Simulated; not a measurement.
Input deck for the program, then the block of the output on the nuclei.

The start is an entry of the Crystallography Open Database (COD).

```yaml
crystal:
  lattice:
    - [3.4625, -3.7955, 0.0]
    - [3.4625, 3.7955, 0.0]
    - [-3.3182493539, 0.0, 6.7293814557]
  atoms:
    - { symbol: Zn, position: [0.0, 0.5, 0.0] }
    - { symbol: Zn, position: [0.5, 0.0, 0.5] }
    - { symbol: H, position: [0.015, 0.113, 0.713] }
    - { symbol: H, position: [0.887, 0.985, 0.787] }
    - { symbol: H, position: [0.985, 0.887, 0.287] }
    - { symbol: H, position: [0.113, 0.015, 0.213] }
    - { symbol: S, position: [0.4051, 0.5949, 0.75] }
    - { symbol: S, position: [0.5949, 0.4051, 0.25] }
    - { symbol: O, position: [0.3157, 0.7277, 0.6003] }
    - { symbol: O, position: [0.2723, 0.6843, 0.8997] }
    - { symbol: O, position: [0.6843, 0.2723, 0.3997] }
    - { symbol: O, position: [0.7277, 0.3157, 0.1003] }
    - { symbol: O, position: [0.7124, 0.675, 0.8444] }
    - { symbol: O, position: [0.325, 0.2876, 0.6556] }
    - { symbol: O, position: [0.2876, 0.325, 0.1556] }
    - { symbol: O, position: [0.675, 0.7124, 0.3444] }
    - { symbol: O, position: [0.888, 0.112, 0.75] }
    - { symbol: O, position: [0.112, 0.888, 0.25] }
kpoints:
  mp_grid: { grid: [5, 5, 4] }
scf:
  occupations: { method: fermi_dirac, width: 0.02 }
hamiltonian:
  xc: pbe
  pseudopotentials: { kind: paw }
output:
  forces: true
  stress: true
  populations: true
  efg:
    quadrupole_moments_barn: { Zn: 0.122, H: 0.00285783, S: -0.0694, O: -0.02558 }
    contact_densities: true
  write_density: true
  write_potential: true
  elf: true
  volumetric_format: npy
relax:
  f_tol: 0.02
  max_steps: 60
```

```sh
dft run input.yaml --threads 1 --pin off --max-ram 3072MiB --backend cpu --events-out ev --progress --plain --runs-dir out
```

The run relaxes the ions first, and the block belongs to the relaxed positions.

Of the output, the block on the nuclei alone is shown; the set-up, the SCF iterations, energies, forces and stress are cut. One atom of each set with nearly equal values is shown.

```
--- PAW observables at the nuclei: V_zz in 10²¹ V/m², potentials from the cell's mean, atoms counted from 1 ---
  atom   1  Zn V_zz =    +2.161031   η = 0.9441   by run symmetry: allowed   C_q = +6.3749 MHz
            electrostatic potential = -3940.794180 V   contact ρ = 166577.678682 e/Å³
  atom   3  H  V_zz =    +2.977437   η = 0.0599   by run symmetry: allowed   C_q = +0.2057 MHz
            electrostatic potential = -37.197996 V   contact ρ = 2.756234 e/Å³
  atom   7  S  V_zz =    -1.271127   η = 0.8766   by run symmetry: allowed   C_q = +2.1331 MHz
            electrostatic potential = -1624.445192 V   contact ρ = 19754.854168 e/Å³
  atom   9  O  V_zz =   +14.164885   η = 0.1807   by run symmetry: allowed   C_q = -8.7613 MHz
            electrostatic potential = -619.974162 V   contact ρ = 2157.730571 e/Å³
  atom  13  O  V_zz =   +14.173109   η = 0.3291   by run symmetry: allowed   C_q = -8.7664 MHz
            electrostatic potential = -619.754480 V   contact ρ = 2157.439356 e/Å³
  atom  17  O  V_zz =    +9.379984   η = 0.8831   by run symmetry: allowed   C_q = -5.8017 MHz
            electrostatic potential = -618.713668 V   contact ρ = 2154.623959 e/Å³
```

The relaxation (8 steps) took 3.8 min of wall time (3.8 min of CPU time) and 0.64 GiB at its peak, on 1 thread of Arm Neoverse V1 (aarch64; 8 cores open to the job, memory cap 3.0 GiB, no GPU), a shared host with a load of 0.6 a core.

The lattice is static: at room temperature water may turn and average the couplings of its hydrogen. The entry's hydrogen positions were far off; the other atoms hardly move on relaxation.
